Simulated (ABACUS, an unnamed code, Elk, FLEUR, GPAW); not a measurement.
## BiTe: energy against volume and a worked fit

```cif
data_structure
_symmetry_space_group_name_H-M 'Fm-3m'
_symmetry_Int_Tables_number 225
_cell_length_a 6.4700
_cell_length_b 6.4700
_cell_length_c 6.4700
_cell_angle_alpha 90.000
_cell_angle_beta 90.000
_cell_angle_gamma 90.000
_cell_volume 270.84
loop_
_atom_site_label
_atom_site_type_symbol
_atom_site_symmetry_multiplicity
_atom_site_Wyckoff_symbol
_atom_site_fract_x
_atom_site_fract_y
_atom_site_fract_z
_atom_site_occupancy
Bi1 Bi 4 a 0.00000 0.00000 0.00000 1
Te1 Te 4 b 0.50000 0.00000 0.00000 1
```

The cell was scaled at fixed shape and fractions and run with FLEUR, all-electron, FLAPW; PBE, k mesh 7 × 7 × 7 on the cell of 2 atoms, fermi-dirac occupations of 0.05 eV, no spin polarisation, no spin-orbit coupling. Energies are those that the program minimises, any entropy of the smearing included. For a metal such a mesh isn't converged to the digits shown.

```tsv
V (Å³/atom)	energy over the lowest row (meV/atom)
31.8237	35.65
32.5008	19.28
33.1779	8.27
33.8550	1.98
34.5321	0.00
35.2092	?
35.8863	7.21
```

Task: Fit the third-order Birch-Murnaghan form, give V0, B0 and B′, and predict the energy left open.

Result: With y = (V0/V)^(2/3), E = E0 + (9 V0 B0/16) [(y - 1)³ B′ + (y - 1)² (6 - 4y)]. Least squares through the rows shown give V0 = 34.5299 Å³/atom, E0 = 0.00 meV, B0 = 46.47 GPa (1 eV/Å³ = 160.218 GPa) and B′ = 4.42, with a largest miss of 0.02 meV. At V = 35.2092 the form with these constants gives 1.87 meV; the run gave 1.90 meV an atom. Other set-ups at this level, from all their volumes (Å³/atom, GPa): ABACUS, PseudoDojo NC SR 0.4.1 PBE standard, plane waves: V0 34.532, B0 46.56; the unnamed code, unnamed-code PAW (earlier soft set): V0 34.511, B0 46.49; Elk, all-electron APW+lo, large basis: V0 34.536, B0 46.56; GPAW, GPAW PAW data sets (gpaw-data 1.2.1): V0 34.365, B0 46.6.

Wall time of the runs with 2 atoms in the input, where recorded: PBE equation of state in the unnamed code, 9.5 s on one thread. The hosts were shared, and the unnamed code was a development build.
